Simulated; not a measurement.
Theory: DFT PBE, scalar-relativistic, plane waves, PAW. All cells share a 420 eV cutoff and Γ-centred k meshes spaced at most about 0.3 Å⁻¹ (about 0.25 or finer for metals, 2π included). No spin polarisation.

Temperature and zero-point effects are left out.

Two forms of SnSeS were relaxed alike.

A.

```
CELL_PARAMETERS angstrom
3.92405 0.00000 0.00000
0.00000 3.92405 0.00000
0.00000 0.00000 9.40658
ATOMIC_POSITIONS crystal
Sn 0.50000 0.00000 0.67272
Sn 0.00000 0.50000 0.32728
Se 0.00000 0.00000 0.00000
Se 0.50000 0.50000 0.00000
S 0.50000 0.00000 0.38642
S 0.00000 0.50000 0.61358
```

B.

```
CELL_PARAMETERS angstrom
3.94231 0.00000 0.00000
0.00000 1.91047 6.72495
0.00000 -1.91047 6.72495
ATOMIC_POSITIONS crystal
Sn 0.50000 0.94167 0.94167
Se 0.00000 0.06441 0.06441
S 0.50000 0.32735 0.32735
```

Task: Which form is favoured at zero pressure, and by what margin per atom?

Result: B is lower, by 84 meV/atom. A has space group P4/nmm (No. 129), 24.1 Å³/atom and no gap on its mesh; B has space group Amm2 (No. 38), 33.8 Å³/atom and a gap of 0.32 eV. Counting S or Se atoms around Sn (for each partner element, those within 1.25 times its shortest distance or 1.15 times the sum of covalent radii, where it is the nearest in units of that sum or under 1.3), A has Sn 5 and B has Sn 4. Origin: A, invented; B, invented, then shaken at random and relaxed again. Shaken at random and relaxed again, B came back. The lowest form computed isn't among them: it has space group P3m1 (No. 156), 28.6 Å³/atom, is reached from a Materials Project cell and lies 59 meV/atom below the best shown. Checks on A: imaginary modes on a 2×2×1 q mesh (to 75i cm⁻¹).

No dispersion correction is applied, so the spacing and binding between layers, chains or molecules are poorly described (P4/nmm, Amm2), and this can change margins and order among such cells. Kohn–Sham gaps at this level usually fall short of measured ones. Cells without such a test can be saddle points. Some structure types and database cells were kept out of the candidates from the start, so a known form may be missing.
